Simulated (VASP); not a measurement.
# MnGa (P4/mmm) in VASP: equation of state

How stiff is MnGa in PBE, and what volume does it want? The cell is scaled to several volumes.

All numbers are computed with VASP 6.6.1; they aren't measurements. Logs are shortened: lines on timing, memory, paths and dates and some standing lists are left out, and cuts for length are marked.

## (1) The crystal as given

The structure is tetragonal, space group P4/mmm (No. 123). The conventional cell has a = 2.684 Å, b = 2.684 Å, c = 3.748 Å, α = 90.00°, β = 90.00°, γ = 90.00°. Ga (site symmetry 4/mmm) has 8 Mn at 2.67 Å and 4 Ga at 2.68 Å as nearest neighbours. Mn (site symmetry 4/mmm) is surrounded by 8 Ga at 2.67 Å and 4 Mn at 2.68 Å.

The cell is a database's computed one.

## (2) Equation of state, PBE, collinear spin, ferromagnetic start, 12.69 Å³/atom (volume scaled by 0.94)

The input, INCAR:

```
  PREC = Accurate
  ENCUT = 520
  EDIFF = 1E-7
  ISMEAR = -1
  SIGMA = 0.05
  LREAL = F
  LASPH = T
  NELM = 150
  ALGO = Normal
  ISIF = 2
  LWAVE = F
  LCHARG = F
  ISPIN = 2
  MAGMOM = 0 4
  LORBIT = 11
  LMAXMIX = 4
  GGA = PE
  NBANDS = 24
```

The input, KPOINTS:

```
Automatic mesh
0
Gamma
  10 10 7
```

The input, POSCAR:

```
MnGa
1.0
    2.6290414694      0.0000000000      0.0000000000
    0.0000000000      2.6290414694      0.0000000000
    0.0000000000      0.0000000000      3.6715474714
Ga Mn
1 1
Direct
    0.0000000000      0.0000000000      0.0000000000
    0.5000000000      0.5000000000      0.5000000000
```

Potentials or basis: VASP PAW PBE potentials, release 64 (Ga_d, Mn_pv).

Started as:

```sh
$ cat potpaw_PBE.64/Ga_d/POTCAR potpaw_PBE.64/Mn_pv/POTCAR > POTCAR
$ mpirun -np 1 vasp_std > vasp.out
```

OUTCAR:

```text
PREC = Accurate
   ENCUT = 520
   EDIFF = 1E-7
   ISMEAR = -1
   LREAL = F
   LASPH = T
   NELM = 150
   ISIF = 2
   ISPIN = 2
   LORBIT = 11
   GGA = PE

 ion  position               nearest neighbor table
   1  0.000  0.000  0.000-   2 2.61   2 2.61   2 2.61   2 2.61   2 2.61   2 2.61   2 2.61   2 2.61

   2  0.500  0.500  0.500-   1 2.61   1 2.61   1 2.61   1 2.61   1 2.61   1 2.61   1 2.61   1 2.61

  LATTYP: Found a simple tetragonal cell.
 ALAT       =     2.6290414694
 C/A-ratio  =     1.3965346360

  Lattice vectors:

 A1 = (   2.6290414694,   0.0000000000,   0.0000000000)
 A2 = (   0.0000000000,   2.6290414694,   0.0000000000)
 A3 = (   0.0000000000,   0.0000000000,   3.6715474714)

Analysis of symmetry for initial positions (statically):
=====================================================================
 Subroutine PRICEL returns:
 Original cell was already a primitive cell.

 Routine SETGRP: Setting up the symmetry group for a
 simple tetragonal supercell.

 Subroutine GETGRP returns: Found 16 space group operations
 (whereof 16 operations were pure point group operations)
 out of a pool of 16 trial point group operations.

The static configuration has the point symmetry D_4h.

Analysis of symmetry for dynamics (positions and initial velocities):
=====================================================================
 Subroutine PRICEL returns:
 Original cell was already a primitive cell.

 Routine SETGRP: Setting up the symmetry group for a
 simple tetragonal supercell.

 Subroutine GETGRP returns: Found 16 space group operations
 (whereof 16 operations were pure point group operations)
 out of a pool of 16 trial point group operations.

The dynamic configuration has the point symmetry D_4h.

Analysis of structural, dynamic, and magnetic symmetry:
=====================================================================
 Subroutine PRICEL returns:
 Original cell was already a primitive cell.

 Routine SETGRP: Setting up the symmetry group for a
 simple tetragonal supercell.

 Subroutine GETGRP returns: Found 16 space group operations
 (whereof 16 operations were pure point group operations)
 out of a pool of 16 trial point group operations.

The overall configuration has the point symmetry D_4h.

 Subroutine INISYM returns: Found 16 space group operations
 (whereof 16 operations are pure point group operations),
 and found     1 'primitive' translations

----------------------------------------------------------------------------------------

                                     Primitive cell

  volume of cell :      25.3772

  direct lattice vectors                    reciprocal lattice vectors
     2.629041469  0.000000000  0.000000000     0.380366765  0.000000000  0.000000000
     0.000000000  2.629041469  0.000000000     0.000000000  0.380366765  0.000000000
     0.000000000  0.000000000  3.671547471     0.000000000  0.000000000  0.272364720

  length of vectors
     2.629041469  2.629041469  3.671547471     0.380366765  0.380366765  0.272364720

  position of ions in fractional coordinates (direct lattice)
     0.000000000  0.000000000  0.000000000
     0.500000000  0.500000000  0.500000000

  ion indices of the primitive-cell ions
   primitive index   ion index
                 1           1
                 2           2

----------------------------------------------------------------------------------------

 KPOINTS: Automatic mesh

Automatic generation of k-mesh.
 Grid dimensions read from file:
 generate k-points for:   10   10    7

 Generating k-lattice:

  Cartesian coordinates                     Fractional coordinates (reciprocal lattice)
     0.038036677  0.000000000  0.000000000     0.100000000  0.000000000  0.000000000
     0.000000000  0.038036677  0.000000000     0.000000000  0.100000000  0.000000000
     0.000000000  0.000000000  0.038909246     0.000000000  0.000000000  0.142857143

  Length of vectors
     0.038036677  0.038036677  0.038909246

  Shift w.r.t. Gamma in fractional coordinates (k-lattice)
     0.000000000  0.000000000  0.000000000

 Subroutine IBZKPT returns following result:
 ===========================================

 Found     84 irreducible k-points:

 Following reciprocal coordinates:
            Coordinates               Weight
  0.000000  0.000000  0.000000      1.000000
  0.100000  0.000000  0.000000      4.000000
  0.200000  0.000000  0.000000      4.000000
  0.300000  0.000000  0.000000      4.000000
  0.400000  0.000000  0.000000      4.000000
  0.500000  0.000000  0.000000      2.000000
[... 42 lines left out ...]
  0.100000  0.100000  0.285714      8.000000
  0.200000  0.100000  0.285714     16.000000
 [... further k-points ...]
   k-points           NKPTS =     84   k-points in BZ     NKDIM =     84   number of bands    NBANDS=     24
   number of dos      NEDOS =    301   number of ions     NIONS =      2
   total plane-waves  NPLWV =  11200
[... 88 lines left out ...]
      2     -39.5561      1.00000
      3     -39.5325      1.00000
      4      -6.1049      1.00000
      5      -5.8674      1.00000
      6      -5.5989      1.00000
[... 16 lines left out ...]
     23      29.9005      0.00000
     24      31.6440      0.00000

 k-point     3 :       0.2000    0.0000    0.0000
  band No.  band energies     occupation
      1     -39.8826      1.00000
      2     -39.6128      1.00000
      3     -39.5276      1.00000
      4      -6.0434      1.00000
      5      -5.7821      1.00000
      6      -5.6652      1.00000
[... 16 lines left out ...]
     23      31.0946      0.00000
     24      32.6917      0.00000
[... 946 lines left out ...]
 k-point    39 :       0.5000    0.3000    0.1429
  band No.  band energies     occupation
      1     -39.8527      1.00000
      2     -39.7416      1.00000
      3     -39.6576      1.00000
      4      -5.9441      1.00000
      5      -5.8307      1.00000
      6      -5.7291      1.00000
[... 16 lines left out ...]
     23      27.0414      0.00000
     24      29.8037      0.00000

 k-point    40 :       0.4000    0.4000    0.1429
  band No.  band energies     occupation
      1     -39.8491      1.00000
      2     -39.7149      1.00000
      3     -39.7133      1.00000
      4      -6.0004      1.00000
      5      -5.8008      1.00000
      6      -5.7996      1.00000
[... 16 lines left out ...]
     23      26.0123      0.00000
     24      27.7347      0.00000

 [... further k-points ...]

 spin component 2

 k-point     1 :       0.0000    0.0000    0.0000
  band No.  band energies     occupation
      1     -37.2597      1.00000
      2     -37.0226      1.00000
      3     -37.0226      1.00000
      4      -6.1631      1.00000
      5      -5.9263      1.00000
      6      -5.5790      1.00000
[... 16 lines left out ...]
     23      31.7955      0.00000
     24      31.7955      0.00000

 k-point     2 :       0.1000    0.0000    0.0000
  band No.  band energies     occupation
      1     -37.2571      1.00000
      2     -37.0469      1.00000
      3     -37.0206      1.00000
      4      -6.1322      1.00000
      5      -5.8987      1.00000
      6      -5.6049      1.00000
[... 16 lines left out ...]
     23      30.2336      0.00000
     24      32.1737      0.00000

 k-point     3 :       0.2000    0.0000    0.0000
  band No.  band energies     occupation
      1     -37.2502      1.00000
      2     -37.1100      1.00000
      3     -37.0154      1.00000
      4      -6.0708      1.00000
      5      -5.8121      1.00000
      6      -5.6716      1.00000
[... 16 lines left out ...]
     23      31.2896      0.00000
     24      33.2187      0.00000
[... 946 lines left out ...]
 k-point    39 :       0.5000    0.3000    0.1429
  band No.  band energies     occupation
      1     -37.2530      1.00000
      2     -37.2164      1.00000
      3     -37.1598      1.00000
      4      -5.9483      1.00000
      5      -5.8362      1.00000
      6      -5.7347      1.00000
[... 16 lines left out ...]
     23      27.7924      0.00000
     24      30.0509      0.00000

 k-point    40 :       0.4000    0.4000    0.1429
  band No.  band energies     occupation
      1     -37.2234      1.00000
      2     -37.2215      1.00000
      3     -37.2124      1.00000
      4      -6.0044      1.00000
      5      -5.8061      1.00000
      6      -5.8044      1.00000
[... 16 lines left out ...]
     23      26.5088      0.00000
     24      28.1540      0.00000

 [... further k-points ...]

------------------------ aborting loop because EDIFF is reached ----------------------------------------

  FORCE on cell =-STRESS in cart. coord.  units (eV):
  Direction    XX          YY          ZZ          XY          YZ          ZX
  --------------------------------------------------------------------------------------
  -------------------------------------------------------------------------------------
  Total        1.6435167      1.6435167      0.7944541      0.0000000      0.0000000      0.0000000
  in kB      103.7625606    103.7625606     50.1574437      0.0000000      0.0000000      0.0000000
  external PRESSURE =      85.8941883 kB  Pullay stress =       0.0000000 kB

 VOLUME and BASIS-vectors are now :
 -----------------------------------------------------------------------------
  energy-cutoff  :      520.00
  volume of cell :       25.38
      direct lattice vectors                 reciprocal lattice vectors
     2.629041469  0.000000000  0.000000000     0.380366765  0.000000000  0.000000000
     0.000000000  2.629041469  0.000000000     0.000000000  0.380366765  0.000000000
     0.000000000  0.000000000  3.671547471     0.000000000  0.000000000  0.272364720

 POSITION                                       TOTAL-FORCE (eV/Angst)
 -----------------------------------------------------------------------------------
      0.00000      0.00000      0.00000         0.000000      0.000000      0.000000
      1.31452      1.31452      1.83577         0.000000      0.000000      0.000000
 -----------------------------------------------------------------------------------
    total drift:                               -0.000000      0.000000      0.000000

  FREE ENERGIE OF THE ION-ELECTRON SYSTEM (eV)
  ---------------------------------------------------
  free  energy   TOTEN  =       -12.1170693389 eV

  energy  without entropy=      -12.1090840884  energy(sigma->0) =      -12.11307671

 total charge

# of ion       s       p       d       tot
------------------------------------------
    1        0.872   0.953  10.022  11.848
    2        0.313   6.283   5.185  11.781
--------------------------------------------------
tot          1.185   7.236  15.208  23.629

 magnetization (x)

# of ion       s       p       d       tot
------------------------------------------
    1       -0.030  -0.083   0.017  -0.096
    2        0.017   0.018   2.375   2.410
--------------------------------------------------
tot         -0.013  -0.065   2.392   2.315
```

Run time: 44 s. Hardware: 1 thread of AMD EPYC 9R45 (Zen 5), shared host; peak memory 0.16 GiB.

Results:

- Free energy: -12.1171 eV
- Pressure: 8.6 GPa
- Band gap on the k mesh: none (metal or under the smearing width)
- Net moment: 2.37 μB per cell
- Site moments: Ga -0.10; Mn +2.41 μB
- Valence electrons inside the program's atomic spheres: Ga 11.85; Mn 11.78

## (3) Equation of state, PBE, collinear spin, ferromagnetic start, 12.96 Å³/atom (volume scaled by 0.96)

The input, INCAR:

```
PREC = Accurate
ENCUT = 520
EDIFF = 1E-7
ISMEAR = -1
SIGMA = 0.05
LREAL = False
LASPH = True
NELM = 120
ALGO = Normal
ISIF = 2
LWAVE = False
LCHARG = False
ISPIN = 2
MAGMOM = 0 4
LORBIT = 11
LMAXMIX = 4
GGA = PE
NBANDS = 24
```

KPOINTS is that of step 2.

The input, POSCAR:

```
MnGa
1.0
    2.6475564560      0.0000000000      0.0000000000
    0.0000000000      2.6475564560      0.0000000000
    0.0000000000      0.0000000000      3.6974042915
Ga Mn
1 1
Direct
    0.0000000000      0.0000000000      0.0000000000
    0.5000000000      0.5000000000      0.5000000000
```

Potentials or basis: VASP PAW PBE potentials, release 64 (Ga_d, Mn_pv).

Started as:

```sh
$ cat potpaw_PBE.64/Ga_d/POTCAR potpaw_PBE.64/Mn_pv/POTCAR > POTCAR
$ mpirun -np 1 vasp_std > vasp.out
```

It took 53 s on 1 thread of AMD EPYC 9R45 (Zen 5), shared host; peak memory 0.16 GiB.

The run converged. Its results:

| Item | Value |
| --- | --- |
| Free energy | -12.1405 eV |
| Pressure | 5.3 GPa |
| Band gap on the k mesh | none (metal or under the smearing width) |
| Net moment | 2.43 μB per cell |
| Site moments | Ga -0.10; Mn +2.46 μB |
| Valence electrons inside the program's atomic spheres | Ga 11.82; Mn 11.75 |

## (4) Equation of state, PBE, collinear spin, ferromagnetic start, 13.23 Å³/atom (volume scaled by 0.98)

The input, INCAR:

```
PREC     = Accurate       # precision mode
ENCUT    = 520            # plane-wave cutoff, eV
EDIFF    = 1E-7           # SCF threshold, eV
ISMEAR   = -1             # smearing method
SIGMA    = 0.05           # smearing width, eV
LREAL    = False          # projectors in reciprocal space
LASPH    = True           # aspherical terms in the spheres
NELM     = 150            # most SCF steps
ALGO     = Normal         # electronic algorithm
ISIF     = 2              # what is computed and relaxed
LWAVE    = False          # write WAVECAR
LCHARG   = False          # write CHGCAR
ISPIN    = 2              # spin polarisation
MAGMOM   = 0 4            # initial moments
LORBIT   = 11             # projections on sites
LMAXMIX  = 4              # l up to which the mixer works
GGA      = PE             # functional
NBANDS   = 24             # bands
```

The input, KPOINTS:

```
regular mesh
0
Gamma
  10 10 7
```

The input, POSCAR:

```
MnGa
1.0
    2.6658160430      0.0000000000      0.0000000000
    0.0000000000      2.6658160430      0.0000000000
    0.0000000000      0.0000000000      3.7229044372
Ga Mn
1 1
Direct
    0.0000000000      0.0000000000      0.0000000000
    0.5000000000      0.5000000000      0.5000000000
```

Started as:

```sh
$ cat potpaw_PBE.64/Ga_d/POTCAR potpaw_PBE.64/Mn_pv/POTCAR > POTCAR
$ mpirun -np 1 vasp_std > vasp.out
```

Run time: 62 s. Hardware: 1 thread of AMD EPYC 9R45 (Zen 5), shared host; peak memory 0.17 GiB.

It converged, with:

```yaml
Free_energy: -12.1538 eV
Pressure: 2.5 GPa
Band_gap_on_the_k_mesh: none (metal or under the smearing width)
Net_moment: 2.49 μB per cell
Site_moments: Ga -0.10; Mn +2.53 μB
Valence_electrons_inside_the_program's_atomic_spheres: Ga 11.79; Mn 11.72
```

## (5) Equation of state, PBE, collinear spin, ferromagnetic start, 13.77 Å³/atom (volume scaled by 1.02)

The input, INCAR:

```
SYSTEM = MnGa
ALGO = Normal
EDIFF = 1E-7
ENCUT = 520
GGA = PE
ISIF = 2
ISMEAR = -1
ISPIN = 2
LASPH = .True.
LCHARG = .False.
LMAXMIX = 4
LORBIT = 11
LREAL = .False.
LWAVE = .False.
MAGMOM = 0 4
NBANDS = 24
NELM = 100
PREC = Accurate
SIGMA = 0.05
```

The input, KPOINTS:

```
k-points
0
Gamma
  10 10 7
  0 0 0
```

The input, POSCAR:

```
MnGa
1.0
    2.7016030790      0.0000000000      0.0000000000
    0.0000000000      2.7016030790      0.0000000000
    0.0000000000      0.0000000000      3.7728822725
Ga Mn
1 1
Direct
    0.0000000000      0.0000000000      0.0000000000
    0.5000000000      0.5000000000      0.5000000000
```

Started as:

```sh
$ cat potpaw_PBE.64/Ga_d/POTCAR potpaw_PBE.64/Mn_pv/POTCAR > POTCAR
$ mpirun -np 1 vasp_std > vasp.out
```

It took 62 s on 1 thread of AMD EPYC 9R45 (Zen 5), shared host; peak memory 0.17 GiB.

The run converged. Its results:

```yaml
Free_energy: -12.1544 eV
Pressure: -2.3 GPa
Band_gap_on_the_k_mesh: none (metal or under the smearing width)
Net_moment: 2.59 μB per cell
Site_moments: Ga -0.11; Mn +2.63 μB
Valence_electrons_inside_the_program's_atomic_spheres: Ga 11.74; Mn 11.67
```

## (6) Equation of state, PBE, collinear spin, ferromagnetic start, 14.04 Å³/atom (volume scaled by 1.04)

The input, INCAR:

```
SYSTEM = MnGa
ALGO = Normal
EDIFF = 1E-7
ENCUT = 520
GGA = PE
ISIF = 2
ISMEAR = -1
ISPIN = 2
LASPH = .TRUE.
LCHARG = .FALSE.
LMAXMIX = 4
LORBIT = 11
LREAL = .FALSE.
LWAVE = .FALSE.
MAGMOM = 0 4
NBANDS = 24
NELM = 120
PREC = Accurate
SIGMA = 0.05
```

The input, KPOINTS:

```
k-points
0
G
  10 10 7
  0 0 0
```

The input, POSCAR:

```
MnGa
1.0
    2.7191464478      0.0000000000      0.0000000000
    0.0000000000      2.7191464478      0.0000000000
    0.0000000000      0.0000000000      3.7973821946
Ga Mn
1 1
Direct
    0.0000000000      0.0000000000      0.0000000000
    0.5000000000      0.5000000000      0.5000000000
```

Potentials or basis: VASP PAW PBE potentials, release 64 (Ga_d, Mn_pv).

Started as:

```sh
$ cat potpaw_PBE.64/Ga_d/POTCAR potpaw_PBE.64/Mn_pv/POTCAR > POTCAR
$ mpirun -np 1 vasp_std > vasp.out
```

It took 57 s on 1 thread of AMD EPYC 9R45 (Zen 5), shared host; peak memory 0.17 GiB.

The run converged. Its results:

| Item | Value |
| --- | --- |
| Free energy | -12.1433 eV |
| Pressure | -4.4 GPa |
| Band gap on the k mesh | none (metal or under the smearing width) |
| Net moment | 2.63 μB per cell |
| Site moments | Ga -0.11; Mn +2.68 μB |
| Valence electrons inside the program's atomic spheres | Ga 11.71; Mn 11.64 |

## (7) Equation of state, PBE, collinear spin, ferromagnetic start, 14.31 Å³/atom (volume scaled by 1.06)

The input, INCAR:

```
PREC = Accurate
ENCUT = 520
EDIFF = 1E-7
ISMEAR = -1
SIGMA = 0.05
LREAL = F
LASPH = T
NELM = 120
ALGO = Normal
ISIF = 2
LWAVE = F
LCHARG = F
ISPIN = 2
MAGMOM = 0 4
LORBIT = 11
LMAXMIX = 4
GGA = PE
NBANDS = 24
```

The input, KPOINTS:

```
Automatic mesh
0
Gamma
  10 10 7
```

The input, POSCAR:

```
MnGa
1.0
    2.7364663188      0.0000000000      0.0000000000
    0.0000000000      2.7364663188      0.0000000000
    0.0000000000      0.0000000000      3.8215699944
Ga Mn
1 1
Direct
    0.0000000000      0.0000000000      0.0000000000
    0.5000000000      0.5000000000      0.5000000000
```

Started as:

```sh
$ cat potpaw_PBE.64/Ga_d/POTCAR potpaw_PBE.64/Mn_pv/POTCAR > POTCAR
$ mpirun -np 1 vasp_std > vasp.out
```

Run time: 59 s. Hardware: 1 thread of AMD EPYC 9R45 (Zen 5), shared host; peak memory 0.17 GiB.

Results (log left out):

- Free energy: -12.1255 eV
- Pressure: -6.2 GPa
- Band gap on the k mesh: none (metal or under the smearing width)
- Net moment: 2.67 μB per cell
- Site moments: Ga -0.11; Mn +2.72 μB
- Valence electrons inside the program's atomic spheres: Ga 11.69; Mn 11.62

## (8) Equation of state, PBE, collinear spin, ferromagnetic start

Potentials or basis: VASP PAW PBE potentials, release 64 (Ga_d, Mn_pv).

No new run: the results of the series are fitted here.

Results:

| Item | Value |
| --- | --- |
| Equilibrium volume | 13.50 Å³/atom |
| Bulk modulus at fixed shape and positions | 120 GPa |
| Pressure derivative of the bulk modulus | 4.2 |

Energy against volume, from the lowest point:
```
volume (Å³/atom)  energy (meV/atom)
          12.689              20.53
          12.959               8.81
          13.229               2.17
          13.499               0.00
          13.768               1.87
          14.038               7.43
          14.308              16.31
```

Caveat: the cell was scaled at fixed shape and fractional positions, which overstates the stiffness of a crystal with free parameters, most of all of layers and chains.
